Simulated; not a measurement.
## Bi₂Te₂S, a database entry at a rescaled volume

```xyz
5
Lattice="10.3202 0.0000 0.0000 9.4155 4.2256 0.0000 9.4155 2.0159 3.7137" Properties=species:S:1:pos:R:3 pbc="T T T"
Bi   11.4273    2.4467    1.4558
Bi   17.7239    3.7948    2.2579
Te   22.9711    4.9183    2.9264
Te    6.1801    1.3232    0.7873
S     0.0000    0.0000    0.0000
```

Single point with PBE, no spin polarisation. Cutoff 420 eV, PAW datasets, 9×9×9 Γ-centred k mesh, fermi-dirac filling (width 0.1 eV).

**Forces.** The largest is on Te3 (and as large on other atoms): 0.69 eV/Å, components (-0.67, -0.14, -0.09). It makes 53° with the line to a nearest neighbour, Bi1 at 3.13 Å.
**Contacts.** Bi–S at 3.05 Å: least valence density 0.20 e/Å³ and ELF 0.27 there. Bi–Te at 3.13 Å: least valence density 0.27 e/Å³ and ELF 0.48 there. Both are smooth PAW fields, read partly inside the augmentation spheres.
**Formation energy.** -0.27 eV an atom against the elements' usual phases (free molecules for gases, crystals otherwise, with no correction for O₂ or N₂), so it is bound against them; other compounds may still compete. Relaxing would lower it.
**Electronic structure.** The gap on the k mesh is 0.23 eV; the mesh may miss the band edges, so the true gap of this level can be smaller.
**Charges.** Bader charges in e: Bi +0.86, Te -0.39, S -0.94. In the mean Bi gives up most and S takes most.
**Stress.** The pressure is -1.5 GPa (compression positive), so with the atoms held at these fractions the cell would first shrink.
**Band edges.** Within 0.7 eV of the edges, the states project mainly on Te p (54 %), Bi p (19 %) and S p (15 %) below the gap and on Bi p (54 %) and Te p (30 %) above it.

Origin: a database entry at a rescaled volume. Caveats: an odd or shifted mesh can miss the band edges, so this level's true gap may be smaller; no spin-orbit coupling, which can shift this gap by tenths of an eV; the gap is not wide against the smearing.

The run behind this (5 atoms in its input) took 83 s (wall time) on one thread (processor not recorded). The program was a development build.
